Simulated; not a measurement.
**SnSb under pressure: fit and missing row**

SnSb, Fm-3m, a = 6.190 Å. The structure is a COD entry; whether it is the stable form wasn't checked. The program: PBE, PAW, 420 eV, Γ-centred 12×12×12 mesh on 2 atoms, Gaussian smearing 0.10 eV; no spin polarisation. Cell and atoms are relaxed at each pressure, and no other structure is tried, so the rows at high pressure may lie past a change of phase.

```tsv
V (Å³/atom)	P (GPa)
21.047	39.97
?	19.97
25.776	9.99
27.341	5.00
28.593	1.98
29.652	-0.05
30.961	-2.01
```

Task: Take V0 = 29.652 Å³/atom, count pressures from its P0 = -0.05 GPa, fit the third-order Birch–Murnaghan form to the other rows, and predict the missing volume.

Result: With the Eulerian strain f = ½[(V0/V)^(2/3) − 1] and y = (P − P0)/[3f(1 + 2f)^(5/2)], the form is the line y = B0 + 1.5 B0 (B0′ − 4) f. Rows (f, y): 0.12837, 58.7; 0.04895, 54.1; 0.02779, 52.9; 0.01227, 51.9; -0.01419, 49.5. Means f = 0.04064, y = 53.420; Σ(Δf)² = 0.01174, ΣΔfΔy = 0.7336; the slope is their ratio. y = 50.88 + 62.48 f GPa, so B0 = 50.9 GPa and B0′ = 4 + 2 × (62.48)/(3 × 50.88) = 4.82. P = 19.97 GPa is met at f = 0.08166 (y = 55.98), so V = V0 (1 + 2f)^(−3/2) = 23.632 Å³/atom. The run gave 23.627 Å³/atom, so the fit is 0.005 Å³/atom too high, within the rms miss on the fitted rows (0.012 Å³/atom).

The mesh isn't the same in all rows (12×12×12, 14×14×14).

Timing: 7 of the runs behind this (inputs of 2 atoms) took 11 to 18 s of wall time each (median 13 s), on one thread of Intel Xeon Platinum 8375C (Ice Lake), where recorded. Of these: PBE cell relaxation, 13 s. Some hosts were shared, and the program was a development build.
